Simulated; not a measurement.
# Relaxation of MgCl₂

Theory: DFT PBE, scalar-relativistic, plane waves, PAW. Settings: 420 eV cutoff, 9×9×4 k-mesh, Gaussian smearing of 0.02 eV, no spin polarisation.

What was changed: biaxial strain in the a-b plane, c and atoms relaxed: +4.0 %.

Input:

```yaml
crystal:
  lattice:
    - [3.8218463612, 0.0, 0.0]
    - [-1.9109231806, 3.3098160382, 0.0]
    - [0.0, 0.0, 6.636641747]
  atoms:
    - { symbol: Mg, position: [0.0, 0.0, 0.0] }
    - { symbol: Cl, position: [0.3333333333, 0.6666666667, 0.2003079219] }
    - { symbol: Cl, position: [0.6666666667, 0.3333333333, 0.7996920781] }
basis:
  ecutwfc: 420
kpoints:
  mp_grid: { grid: [9, 9, 4] }
hamiltonian:
  xc: pbe
scf:
  occupations: { method: gaussian, width: 0.02 }
output:
  forces: true
  stress: true
  eigenvalues: true
relax:
  adjacent_minimum: "off"
  f_tol: 0.008
  max_steps: 40
  cell: { stress_tol: 0.015, fix: [a, b, gamma] }
```

F is the free energy. Steps run on the plane waves of an earlier cell, but the last one, and at times one on the way, on a freshly chosen basis, so a repeated geometry can differ a little in energy. The held parts of the cell keep their stress, so P needn't end at zero.

Steps:

```
step F − F(1) (eV) largest force component (eV/Å) V (Å³/atom) P (GPa)
   1         0.0000                           0.064       27.984    -1.84
   2        -0.0006                           0.025       27.982    -1.54
   3        -0.0007                           0.000       27.982    -1.62
   4        -0.0007                           0.000       27.982    -1.62
```

Relaxed structure:

```cif
data_structure
_symmetry_space_group_name_H-M 'P 1'
_symmetry_Int_Tables_number 1
_cell_length_a 3.8218
_cell_length_b 3.8218
_cell_length_c 6.6362
_cell_angle_alpha 90.000
_cell_angle_beta 90.000
_cell_angle_gamma 120.000
_cell_volume 83.95
loop_
_atom_site_label
_atom_site_type_symbol
_atom_site_fract_x
_atom_site_fract_y
_atom_site_fract_z
_atom_site_occupancy
Mg1 Mg 0.00000 0.00000 0.00000 1
Cl1 Cl 0.33333 0.66667 0.19868 1
Cl2 Cl 0.66667 0.33333 0.80132 1
```

It takes space group P-3m1 (No. 164, trigonal). Conventional cell: a = 3.822 Å, b = 3.822 Å, c = 6.636 Å, α = 90.00°, β = 90.00°, γ = 120.00°. Around Mg (site symmetry -3m) lie 6 Cl at 2.57 Å. Cl (site symmetry 3m) has 3 Mg at 2.57 Å as nearest neighbours.

The run converged. The run took of the order of 8 core-seconds.